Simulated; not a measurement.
**TiRh: computed properties**

Theory: DFT r2SCAN, scalar-relativistic, plane waves, PAW.

Cutoff 500 eV; k points 14×14×12 on the computed 2-atom cell (Γ-centred); Gaussian smearing, width 0.10 eV; no spin polarisation.

The structure is relaxed at this level of theory with its symmetry kept. Whether it is the stable form of this composition wasn't checked.

```cif
data_structure
_symmetry_space_group_name_H-M 'P4/mmm'
_symmetry_Int_Tables_number 123
_cell_length_a 2.9490
_cell_length_b 2.9490
_cell_length_c 3.3842
_cell_angle_alpha 90.000
_cell_angle_beta 90.000
_cell_angle_gamma 90.000
_cell_volume 29.43
loop_
_atom_site_label
_atom_site_type_symbol
_atom_site_symmetry_multiplicity
_atom_site_Wyckoff_symbol
_atom_site_fract_x
_atom_site_fract_y
_atom_site_fract_z
_atom_site_occupancy
Ti1 Ti 1 d 0.50000 0.50000 0.50000 1
Rh1 Rh 1 a 0.00000 0.00000 0.00000 1
```

```json
{
 "Space group": "P4/mmm (No. 123)",
 "Volume per atom": "14.72 Å³",
 "Formation energy from the elements' standard states (uncorrected)": "-0.795 eV/atom",
 "Generalised Kohn–Sham band gap": "none (metal)",
 "Density of states at the Fermi level": "2.55 states/eV per cell",
 "Löwdin character within 0.5 eV of the Fermi level": "Ti 3d 68 %, Rh 4d 24 %, unprojected 4 %",
 "Bulk modulus": "205 GPa",
 "Its pressure derivative": "4.4",
 "Bader charges (e)": "Ti (1 in the cell) 1.43, Rh (1 in the cell) -1.43"
}
```

Run times: 11 of the runs behind this needed 7.6 to 97 s of wall time each (median 32 s), on 1 to 4 threads of Arm Neoverse V2 (where recorded). Of these: r2SCAN fixed-volume relaxation (7 runs), 27 to 49 s each on one thread; r2SCAN single point, 48 s on one thread; r2SCAN cell relaxation, 97 s on one thread. This isn't a like-for-like benchmark. Some hosts were shared, so the times are rough. The program was a development build.
